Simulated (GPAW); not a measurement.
Runs of GPAW 26.7.0 on Co. The structure is hexagonal, space group P6_3/mmc (No. 194). The conventional cell has a = 2.472 Å, b = 2.472 Å, c = 4.021 Å, α = 90.00°, β = 90.00°, γ = 120.00°. Co (site symmetry -6m2) has 12 Co at 2.47 Å as nearest neighbours. 

| task | level | potentials or basis | U | cell | older calculator (legacy_gpaw) | band path | band points | optimizer | fmax | pressure (GPa) | moment (μB) |
| --- | --- | --- | --- | --- | --- | --- | --- | --- | --- | --- | --- |
| band structure | SOGGA | PAW data sets generated in the run's folder for this functional, pw | - | as given | - | GMKGALHA,LM,KH | 100 | - | - | (b) | 3.07 |
| band structure | LDA+U | the program's PAW data sets (release 1.2.1) made for this functional, pw | Co d U = 7 eV | as given | - | GMKGALHA,LM,KH | 100 | - | - | -1.2 | (a) |
| relaxation of cell and atoms | revPBE+D3 | the program's PAW data sets (release 1.2.1) made for this functional, pw | - | relaxed | - | - | - | FIRE | 0.02 eV/Å | 0.1 | 3.06 |
| band structure | LDA | the program's PAW data sets (release 1.2.1) made for this functional, pw | - | as given | - | GMKGALHA,LM,KH | 60 | - | - | -14.7 | 3.04 |

Alike in all rows: spin collinear, ferromagnetic start; k mesh 9 × 9 × 5; cutoff (eV) 600; smearing fermi-dirac 0.05 eV.

**Question.** Estimate the missing entries.

**Answer.** (a) 4.01; (b) -6.8.

Caveats: the U is typed as a test and isn't derived for this compound (some runs); each step starts from the last one's moments, so a moment once lost doesn't come back (some runs); the real-space grid changes only in steps as the cell moves (some runs); pairwise dispersion overbinds metals, which lowers pressure and volume (some runs).

Runs at the PBE level aren't shown here.

Wall time of the runs with 2 atoms in the input: LDA band structure, 40 s; SOGGA band structure, 65 s; revPBE+D3 cell relaxation, 2.3 min; LDA+U band structure, 2.3 min. They ran on one thread of Arm Neoverse V1 or Arm Neoverse V2. Each time covers all that its run computed. The hosts were shared with other jobs.
